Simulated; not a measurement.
The cell is TlCl3 (C2/m) from a database of computed structures; cell and atoms were relaxed with r2SCAN+rVV10. It is monoclinic, C2/m (No. 12); a = 6.577 Å, b = 11.379 Å, c = 6.293 Å, β = 110.0° in the conventional setting, 27.67 Å³ an atom. Tl is surrounded by 6 Cl at 2.61 Å; Cl is surrounded by 2 Tl at 2.61 Å.

```
Tl Cl
1.0
     3.28874   -5.68926   -0.00507
     3.28874    5.68926   -0.00507
    -2.14084    0.00000    5.91803
Tl Cl
2 6
Direct
  0.83356 0.16644 0.00000
  0.16644 0.83356 0.00000
  0.92786 0.58139 0.24916
  0.07214 0.41861 0.75084
  0.41861 0.07214 0.75084
  0.58139 0.92786 0.24916
  0.23273 0.23273 0.25330
  0.76727 0.76727 0.74670
```

The questions ask for values computed with an electronic-structure code on this geometry. No magnetic order and no zero-point or thermal motion.

Given (6×6×4 mesh): r2SCAN gives an indirect gap of 2.56 eV, from k = (0.260, 0.271, 0.354) to Γ; the least direct gap is 2.60 eV at Γ.

**Question.** Estimate the gap with PBE+SOC on 6×6×4.

**Answer.** With PBE+SOC the valence top lies at Y and the conduction bottom at Γ, 2.18 eV higher; the smallest vertical gap, at Γ, is 2.22 eV. The gap differs by -0.38 eV from r2SCAN's.

**Question.** What does HSE06 give for the gap (4×4×4 mesh)?

**Answer.** The HSE06 gap is indirect, 3.30 eV (Y to Γ), below the direct gap of 3.39 eV at Γ. The gap differs by +0.75 eV from r2SCAN's.

**Question.** What does PBE0 give for the gap (4×4×4 mesh)?

**Answer.** The PBE0 gap is indirect, 4.02 eV (Y to Γ), below the direct gap of 4.11 eV at Γ. The gap differs by +1.46 eV from r2SCAN's.

**Question.** What are ε∞ and the Born charges with r2SCAN?

**Answer.** ε∞: a tensor with principal values 3.32, 3.94, 3.95. Born charges, averaged over directions: Tl +3.31, Cl -1.10 e.

**Question.** What do these levels agree on?

**Answer.** All these functionals give a gap of the same kind, indirect.

Only the levels marked +SOC include spin-orbit coupling.

Where an edge lies off the special points, it is a point of the mesh or the k point where a search put PBE's edge or least direct gap, reused for the other functionals, whose own edges may lie a little apart.

Coordinates of k points refer to the reciprocal vectors of the primitive cell of the runs.

The meshes of the hybrids are coarse, so their gaps aren't converged to the digits shown.

PBE's own run along the path (2.18 eV) came before the search for the edges and missed one, so it isn't listed.

Time and hardware: 8 timed runs behind this (inputs of 8 atoms) needed 7.5 s to 3.3 min of wall time each (median 64 s), on 4 threads of Arm Neoverse V2. Among them: PBE band structure, 7.5 s; r2SCAN single point, 14 s; r2SCAN+rVV10 relaxation, 64 s; HSE06 single point, 2.8 min; PBE0 single point, 2.8 min. Launch command: `dft run input.yaml --threads 4 --pin off --max-ram 5529MiB --backend cpu --events-out ev --progress --plain --runs-dir out`. This isn't a like-for-like benchmark. The hosts were shared, and the program was a development build.
